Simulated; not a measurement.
# AlP: the gap under strain, fitted and tested

Plane-wave DFT, PBE, scalar-relativistic PAW potentials, cutoff 420 eV, no spin-orbit coupling; no spin polarisation. AlP in space group F-43m. Uniaxial strain along a; b, c and atoms relaxed (conventional cell); Kohn–Sham gaps sought over the whole zone.

| strain (%) | space group | gap (eV) |
| --- | --- | --- |
| -3.0 | Imm2 | 1.362 |
| -2.0 | Imm2 | ? |
| -1.0 | Imm2 | 1.547 |
| +0.0 | F-43m | 1.632 |
| +1.0 | Imm2 | 1.574 |
| +2.0 | Imm2 | 1.505 |
| +3.0 | Imm2 | 1.429 |

Question: Fit the given gaps and predict the missing one.

Answer: Next to zero the slopes are +85 meV per % on the compressed side and -58 on the stretched side. The slope drops at zero, where the strain lowers the symmetry and can split a degenerate edge, with another member setting the gap on each side, so only the side of the missing row is fitted, by a line: E_g = 1.634 +0.0904 ε eV (ε in %; scatter 2 meV). At -2.0 % this gives 1.453 eV; the run gave 1.457 eV, 4 meV away. The fit holds.

Cost: about 4.4 core-minutes for the runs cited, on AMD EPYC 7R43 (Zen 3) (shared hosts).